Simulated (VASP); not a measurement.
# Hyperfine tensors in VASP: time against k mesh

VASP 6.6.1. In each row only this setting changes. Both runs of a row used the same kind of processor and as many cores (2 or 4) on a shared host; rows can differ in both.

| Material | Functional | Atoms | k mesh, loosest | Irreducible k points | Time (s) | k mesh, tightest | Irreducible k points | Time (s) | Ratio |
|---|---|---|---|---|---|---|---|---|---|
| NiO (Fm-3m) | PBE | 2 | 4 × 4 × 4 | 8 | 26 | 16 × 16 × 16 | 145 | 34 | 1.3 |
| Ni (Fm-3m) | PBE | 1 | 8 × 8 × 8 | 29 | 18 | 27 × 27 × 27 | 560 | 38 | 2.1 |
| FeO (Fm-3m) | PBE | 2 | 4 × 4 × 4 | 8 | 21 | 15 × 15 × 15 | 120 | 38 | 1.8 |
| CoO (Fm-3m) | PBE | 2 | 4 × 4 × 4 | 8 | 20 | 16 × 16 × 16 | 145 | 40 | 2.0 |
| Cr₂O₃ (R-3c) | PBEsol | 10 | 2 × 2 × 2 | 4 | 28 | 10 × 10 × 10 | 116 | ? | ? |
| CrCuO₂ (R-3m) | PBE | 4 | 3 × 3 × 3 | 6 | 80 | 12 × 12 × 12 | 189 | 291 | 3.7 |

About how long would the open run take?

It took 199 s, 7.1 times the time of the loosest run.

The tightest run takes 1.3 to 7.1 times as long as the loosest, 2.1 times in the median. These times include fixed costs, such as the start and steps that the setting doesn't touch.
